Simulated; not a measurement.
Crystal: Te2Mo.

```
CELL_PARAMETERS angstrom
3.51820 0.00000 0.00000
-1.75910 3.04685 0.00000
0.00000 0.00000 13.97360
ATOMIC_POSITIONS crystal
Te 0.66667 0.33333 0.37900
Te 0.33333 0.66667 0.87900
Te 0.66667 0.33333 0.12100
Te 0.33333 0.66667 0.62100
Mo 0.66667 0.33333 0.75000
Mo 0.33333 0.66667 0.25000
```

* Program: an electronic-structure code
* Task: relaxation of cell and atoms
* Functional: RPBE
* Dispersion: D3(BJ)
* Potentials or basis: built-in PAW
* Cutoff: 420 eV (not typed: the program's choice for these potentials)
* k mesh: 9 × 9 × 2
* Occupations: fermi-dirac, width 0.05 eV
* Spin: no spin polarisation

At the start: volume 24.96 Å³/atom.

Q: Where does the relaxation end?

A: It ends after 7 steps and the volume is 17.90 Å³/atom (-28.3 %); space group P6_3/mmc (No. 194, to 0.05 Å).

The path:
```tsv
step	energy change (eV)	largest force (eV/Å)	volume (Å³)
1	0.0000	0.6217	149.79
2	-1.4882	1.5561	131.77
3	-2.8305	0.7154	116.38
4	-3.2875	0.1612	107.10
5	-3.2938	0.0203	107.26
6	-3.2940	0.0072	107.41
7	-3.2853	0.0076	107.41
```

Final structure:
```xyz
6
Lattice="3.1409 0.0000 0.0000 -1.5704 2.7201 0.0000 0.0000 0.0000 12.5718" Properties=species:S:1:pos:R:3 pbc="T T T"
Te    1.5704    0.9067    5.0306
Te    0.0000    1.8134   11.3165
Te    1.5704    0.9067    1.2553
Te    0.0000    1.8134    7.5412
Mo    1.5704    0.9067    9.4289
Mo    0.0000    1.8134    3.1430
```

Caveat: the volume moved by over 15 %; the plane-wave basis is chosen anew once the cell has moved, so the energies of steps on either side of that aren't comparable; the volume moved by -28 % from the deposited cell, more than functionals usually miss; the PAW data sets come from PBE, with cores solved anew for the run's functional, which leaves a small shift of forces and pressure.

Time and hardware: the RPBE+D3(BJ) cell relaxation behind this (6 atoms in its input) took 34 s of wall time on 2 threads of Arm Neoverse V1, with a peak memory of 0.55 GiB. Command: `dft run input.yaml --threads 2 --pin off --max-ram 5120MiB --backend cpu --events-out ev --progress --plain --runs-dir out`. The host was shared, and the program was a development build.
